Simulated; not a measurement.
## Li3Sb under changes of volume

One of the cells (17.522 Å³/atom); the others are scaled copies at fixed shape and fractional positions:

```
Sb Li
1.0
     0.00000    3.27246    3.27246
     3.27246    0.00000    3.27246
     3.27246    3.27246    0.00000
Sb Li
1 3
Direct
  0.00000 0.00000 0.00000
  0.25000 0.25000 0.25000
  0.75000 0.75000 0.75000
  0.50000 0.50000 0.50000
```

The cell comes from a database or a generator and needn't be the stable form of this composition.

* Program: an electronic-structure code
* Functional: PBEsol
* Potentials or basis: built-in PAW
* Cutoff: 420 eV (not typed: the program's choice for these potentials)
* k mesh: 7 × 7 × 7
* Occupations: fermi-dirac, width 0.05 eV
* Spin: no spin polarisation

```csv
volume (Å³/atom),energy over the lowest point (meV/atom),pressure (GPa),gap on the mesh (eV)
16.471,?,?,?
16.822,0.31,0.5,0.82
17.172,0.00,-0.2,0.81
17.522,1.17,-0.8,0.80
17.873,3.67,-1.4,0.79
18.223,7.38,-2.0,0.78
18.574,12.19,-2.4,0.78
```

Problem. What does the run at 16.471 Å³/atom give?

Solution. Energy over the lowest point 2.24 meV/atom; pressure 1.3 GPa; gap on the mesh 0.83 eV.

Worked out: A Birch-Murnaghan fit of order 3 (a polynomial in V^(-2/3)) to the other rows has its minimum at 17.07 Å³/atom with B0 = V·E''(V) = 34 GPa and B' = 3.9. It gives 2.25 meV/atom at 16.471 Å³/atom, against the run's 2.24, and -dE/dV = 1.3 GPa, against 1.3. A straight line through the other rows of the gap, of slope -0.433 eV per unit of ln V, extrapolates to 0.83 eV, against the run's 0.83.

Energies are extrapolated to zero smearing.

Caveats: odd divisions of the mesh miss points on the zone boundary, where band edges often lie, so the gap on the mesh can be too wide; spin-orbit coupling is left out, which moves the levels of the heavy elements; the PAW data sets come from PBE, with cores solved anew for the run's functional, which leaves a small shift of forces and pressure.

A mesh can miss the band edges.

Run times: 7 timed runs behind this (PBEsol single point; inputs of 4 atoms) took 1.5 to 2.3 s of wall time each (median 2 s), on 2 threads of Arm Neoverse N1. Launch command: `dft run input.yaml --threads 2 --pin off --max-ram 5632MiB --backend cpu --events-out ev --progress --plain --runs-dir out`. The hosts were shared, and the program was a development build.
